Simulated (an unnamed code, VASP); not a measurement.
# Li40Sb8O39 (V_O hop (2.8 A)): VASP beside the unnamed code, part 2 of 2

Aim: how closely do two programs agree when they are given the same cell, functional and k mesh? The unnamed-code run is a path of several images between two structures; VASP solves one of them, and the two are compared there.

VASP 6.6.1 and the unnamed code.

So far: Starting point; the unnamed code: path of images, PBEsol.

## (3) VASP: single point, PBEsol

Level of this step: PBEsol; plane waves and PAW (Li_sv, Sb, O) (VASP).

The same cell, functional and mesh now go to VASP, with its own data sets.

Lines of VASP's logs that name or quote its potential files are left out.

Input file INCAR:

```
SYSTEM = Li40Sb8O39
PREC = Accurate
ENCUT = 650
EDIFF = 1E-06
NELM = 120
ISMEAR = 0
SIGMA = 0.01
LREAL = Auto
ALGO = Normal
GGA = PS
NELECT = 392
NBANDS = 256
LORBIT = 11
LWAVE = .FALSE.
LCHARG = .FALSE.
ISIF = 2
ISYM = 0
LASPH = .TRUE.
GGA_COMPAT = .FALSE.
EFERMI = MIDGAP
NCORE = 2
```

Input file POSCAR:

```
Li40Sb8O39
1.0
    9.6725212151     -4.0285764521     -0.0042698654
    9.6725212151      4.0285764521     -0.0042698654
   -3.7618508838      0.0000000000     10.9736505379
Li Sb O
40 8 39
Direct
    0.1410190490      0.1408686236      0.3234183201
    0.9998089440      0.0000373125      0.2456264061
    0.3345907435      0.3345510272      0.4474345277
    0.1556173418      0.1556168453      0.0715574025
    0.3466124681      0.3465119363      0.1440098300
    0.1482670238      0.1480111022      0.8364942036
    0.0007961931      0.0002488534      0.7511659346
    0.3450180362      0.3450736390      0.9272957585
    0.1548475865      0.1546917002      0.5693493400
    0.3514006220      0.3512094875      0.6760887842
    0.1141245974      0.6638808268      0.3274935689
    0.0085891762      0.4890405274      0.2505298307
    0.3401967097      0.8450105128      0.4241117082
    0.1579313283      0.6593580789      0.0720632312
    0.3541194651      0.8582163897      0.1692720672
    0.1426445399      0.6480463919      0.8304794391
    0.9968035194      0.5071552589      0.7526178101
    0.3453753961      0.8462200553      0.9319330807
    0.1505261397      0.6546414331      0.5679452736
    0.3572541402      0.8682053470      0.6823202107
    0.6638649736      0.1141214038      0.3274980267
    0.4891146917      0.0083034119      0.2505740363
    0.8451786050      0.3400095896      0.4241499743
    0.6593942929      0.1576830745      0.0718901889
    0.8586436629      0.3544462065      0.1697896907
    0.6486598832      0.1429390599      0.8310546239
    0.5073668649      0.9968421115      0.7526789628
    0.8461783943      0.3451088418      0.9317684758
    0.6548148658      0.1504525869      0.5679415762
    0.8683007241      0.3569831348      0.6822607273
    0.6504040565      0.6503501913      0.3280071689
    0.5134029033      0.5128818756      0.2399303758
    0.8389604815      0.8388356235      0.4305174424
    0.6583900428      0.6581897239      0.0731144678
    0.8542312103      0.8541137991      0.1650794690
    0.6466673428      0.6466705698      0.8358577984
    0.4969632675      0.4974949690      0.7583371800
    0.8470462059      0.8467979793      0.9309746516
    0.6587041258      0.6586740904      0.5716671955
    0.8580695231      0.8579583176      0.6771511615
    0.0011549542      0.0009936069      0.9998423655
    0.9967926389      0.9964788804      0.4955067825
    0.0018505128      0.5023647823      0.0025921120
    0.9979059721      0.4980891072      0.5007242406
    0.5025076461      0.0017525968      0.0026308586
    0.4981926755      0.9978449661      0.5007366505
    0.5016777420      0.5015883804      0.0007301865
    0.5070541827      0.5069526580      0.5164292095
    0.0695235086      0.0693383315      0.4113289289
    0.2538794619      0.2537615542      0.9959151751
    0.0786563645      0.0800300507      0.1590357342
    0.4315834972      0.4310411219      0.0941881908
    0.0741444894      0.0735437809      0.9127644966
    0.2530274785      0.2528916985      0.5182738586
    0.4205518567      0.4219804010      0.8411963246
    0.0761531018      0.0758527475      0.6541454933
    0.4272958798      0.4273529720      0.5849277971
    0.0820156251      0.5599154547      0.4129148221
    0.2524621681      0.7507153411      0.0027469831
    0.4108644403      0.9279788664      0.3417039451
    0.0929614394      0.5705802765      0.1633837553
    0.4250584470      0.9336083093      0.0885141477
    0.0709089106      0.5778770728      0.9154100720
    0.2475073765      0.7246049376      0.4737388685
    0.4262079603      0.9204425923      0.8434893188
    0.0686473094      0.5866305288      0.6589388757
    0.4311621084      0.9188169967      0.5864255661
    0.5599931292      0.0819674487      0.4129303252
    0.7500129319      0.2515467804      0.0002377992
    0.9281668983      0.4107389619      0.3417805164
    0.5707135527      0.0928320919      0.1633933252
    0.9337137201      0.4249322624      0.0884445183
    0.5780170520      0.0708185355      0.9153914102
    0.7248915618      0.2473782210      0.4741001587
    0.9204989683      0.4260406842      0.8434489973
    0.5867983569      0.0686381519      0.6589951631
    0.9188610601      0.4310406046      0.5864037565
    0.5653724887      0.5651744039      0.4070992846
    0.7541827440      0.7540519286      0.0143559300
    0.9163163644      0.9162840949      0.3389509211
    0.5837294449      0.5821728156      0.1597706469
    0.9282625398      0.9285000927      0.0873086056
    0.5732893460      0.5737364022      0.9133955570
    0.7449911396      0.7449117071      0.4826642389
    0.9235483835      0.9219761159      0.8406146259
    0.5833685927      0.5836031669      0.6675347267
    0.9264096648      0.9260383177      0.5846402418
```

Input file KPOINTS:

```
Points of the shifted mesh
1
Reciprocal
 0.2500000000  0.2500000000  0.2500000000 1
```

The projector-augmented-wave data sets are Li_sv, Sb and O (PBE family, release 64).

Launch:

```console
> mpirun -np 8 vasp_std
```

Numbers of over 12 decimals in the logs are rounded to 6 here.

The log of the run:

```text
[banner, memory and clock lines left out]
running    8 mpi-ranks, on    1 nodes
[...]
|                                                                             |
|               ----> ADVICE to this user running VASP <----                  |
|                                                                             |
|     You enforced a specific xc type in the INCAR file but a different       |
|     [... a line on the potential file left out ...]
|     I HOPE YOU KNOW WHAT YOU ARE DOING!                                     |
|                                                                             |

 LDA part: xc-table for (Slater+PW92), standard interpolation
 POSCAR, INCAR and KPOINTS ok, starting setup
[...]
entering main loop
       N       E                     dE             d eps       ncg     rms          rms(c)
DAV:   1     0.452848196158E+04    0.45285E+04   -0.19606E+05   512   0.191E+03
DAV:   2     0.573856502019E+02   -0.44711E+04   -0.41665E+04   584   0.503E+02
DAV:   3    -0.492586405472E+03   -0.54997E+03   -0.54410E+03   648   0.171E+02
DAV:   4    -0.553004506349E+03   -0.60418E+02   -0.60037E+02   920   0.477E+01
DAV:   5    -0.562391788354E+03   -0.93873E+01   -0.93786E+01   848   0.149E+01BRMIX: very serious problems
 the old and the new charge density differ
 old charge density:   394.00000 new  392.00000
    0.498E+01
DAV:   6    -0.495170959914E+03    0.67221E+02   -0.24192E+02   600   0.303E+01    0.238E+01
DAV:   7    -0.494828859008E+03    0.34210E+00   -0.26734E+01   760   0.841E+00    0.977E+00
DAV:   8    -0.493869018048E+03    0.95984E+00   -0.33381E+00   656   0.394E+00    0.459E+00
DAV:   9    -0.493528333757E+03    0.34068E+00   -0.61880E-01   648   0.243E+00    0.113E+00
[...]
DAV:  17    -0.493578059753E+03   -0.55471E-06   -0.61726E-05   752   0.235E-02    0.793E-03
DAV:  18    -0.493578061157E+03   -0.14043E-05   -0.21783E-05   800   0.944E-03    0.477E-03
DAV:  19    -0.493578061561E+03   -0.40406E-06   -0.22993E-06   480   0.581E-03
   1 F= -.49357806E+03 E0= -.49357806E+03  d E =0.000000E+00
```

Hardware: 8 MPI ranks of Intel Xeon Platinum 8259CL at 2.50GHz (Skylake/Cascade Lake), shared host.

OUTCAR, selected parts (step 3):

```text
  Total      -10.0678329    -21.2808364     -9.2952479      0.0010398     -0.0040298     -0.5490438
  in kB      -18.8642649    -39.8742547    -17.4166597      0.0019484     -0.0075508     -1.0287525
  external PRESSURE =     -25.3850598 kB  Pullay stress =       0.0000000 kB

 POSITION                                       TOTAL-FORCE (eV/Angst)
 -----------------------------------------------------------------------------------
      1.50991     -0.00061      3.54788         0.018488      0.000256      0.010208
      8.74702     -4.02766      2.69115         0.001328      0.000706      0.010676
      4.78911     -0.00016      4.90713         0.005026      0.000514     -0.015095
      2.74123     -0.00000      0.78392         0.008848      0.000083      0.011009
      6.16252     -0.00041      1.57735        -0.006315     -0.000175      0.015086
     -0.28101     -0.00103      9.17813         0.015729      0.000130     -0.008788
     -2.81567     -0.00220      8.24303         0.001347     -0.000309     -0.003124
      3.18658      0.00022     10.17287        -0.011302     -0.000645     -0.007053
[...]
3.86866     -1.93698      2.74759         0.000851      0.001431      0.002297
      9.86817     -2.03511      4.64941        -0.014758      0.004119     -0.006794
      7.63276     -2.02118      0.78541         0.007646     -0.001419      0.005916
     11.09491     -2.03120      1.85803        -0.010266      0.003747      0.001589
      4.53045     -2.03734      9.11632         0.015437      0.003789     -0.009007
[...]
-----------------------------------------------------------------------------------
    total drift:                                0.008532      0.004898      0.035892

  FREE ENERGIE OF THE ION-ELECTRON SYSTEM (eV)
  ---------------------------------------------------
  free  energy   TOTEN  =      -493.5780615611 eV

  energy  without entropy=     -493.5780615611  energy(sigma->0) =     -493.57806156

[... 3 further parts left out ...]
[key lines of the parts left out:]
E-fermi :   3.8688
```

The cell is charged against a uniform background.

The run ends at a pressure of -2.54 GPa, with forces up to 0.20 eV/Å.

## (4) Differences

Known differences besides the potentials themselves: fixed occupations in the unnamed code, narrow Gaussian smearing in VASP; the cutoff is 420 eV in the unnamed code and 650 eV in VASP (PREC = Accurate, projectors in real space); the unnamed code makes its cores anew for this functional, VASP keeps those of its PBE data sets. Total energies have different zeros and are not compared.

Forces on 7 of the 87 atoms, those with the largest forces and the largest differences (eV/Å; atoms numbered as in POSCAR):

| atom | unnamed code x, y, z | VASP x, y, z |
| --- | --- | --- |
| Sb48 | -0.002, 0.002, -0.006 | -0.057, 0.004, -0.115 |
| O49 | 0.000, 0.001, 0.000 | 0.081, 0.000, -0.032 |
| O57 | 0.007, -0.001, -0.003 | -0.108, -0.001, 0.037 |
| O64 | 0.000, -0.003, 0.002 | -0.009, 0.085, -0.011 |
| O74 | -0.001, 0.003, -0.003 | -0.011, -0.085, -0.016 |
| O78 | -0.006, -0.002, 0.005 | 0.092, -0.001, -0.051 |
| O86 | 0.001, -0.001, 0.006 | 0.096, -0.001, 0.180 |

The forces differ by 27 meV/Å r.m.s., where the r.m.s. force is 0.002 eV/Å in the unnamed code and 0.027 eV/Å in VASP: the atoms lie near their places of rest in the unnamed code, so a percentage would say little (all taken over all components). The cell carries a charge of +2 e against a uniform background, so its pressure also hangs on how the neutralising background is counted, and in a defect's cell a gap may be the spacing between its levels.

## (5) Summary of results

* r.m.s. force difference (single point, PBEsol): 27 meV/Å

What this shows: The r.m.s. force difference is 27 meV/Å (single point, PBEsol), beyond the 12 meV/Å picked in this series as the mark of a large difference. The data sets hold unlike numbers of valence electrons (472 in the unnamed code and 392 in VASP), so part of the differences may come from the potentials. What causes the difference of the single point, PBEsol pair stays open here. How closely two codes agree says nothing of how well the functional describes the real material.

[Lines on the potential files, build, host, timing and source positions are cut from VASP's logs without a mark.]

[Logs are printed without paths, hosts, clocks, repeated set-up lines and the standing remarks that a program may print on its own settings, such as how far it seeks lower states.]

[Hosts, paths, dates, database ids (printed as entryN), source tags and the programs' standing remarks are cut or masked in the printed files.]

[VASP runs that did not converge can be left out without a line of their own.]
